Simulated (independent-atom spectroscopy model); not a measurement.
## Microprobe k-ratios of EuCuP

Material: EuCuP, density 6.99 g/cm³ (from a DFT-relaxed cell). k-ratios are calculated against notional pure-element standards by Monte Carlo with 8000 tracks; absorption is included, secondary fluorescence is not, and H to Be give no line.

Beam 15 keV at normal incidence, take-off angle 52.5°.

```csv
line,mass share (%),k-ratio,k / mass fraction,escaping fraction,mean depth (nm)
Eu Lα,61.7,0.565,0.92,0.97,190
Cu Kα,25.8,0.275,1.07,0.96,160
P Kα,12.6,0.0973,0.77,0.61,250
```

Run: 0.69 s of CPU time on 1 thread of Intel(R) Xeon(R) Processor @ 2.60GHz (shared host), peak memory 0.87 GiB. The time includes the standards where they had not yet been cached.
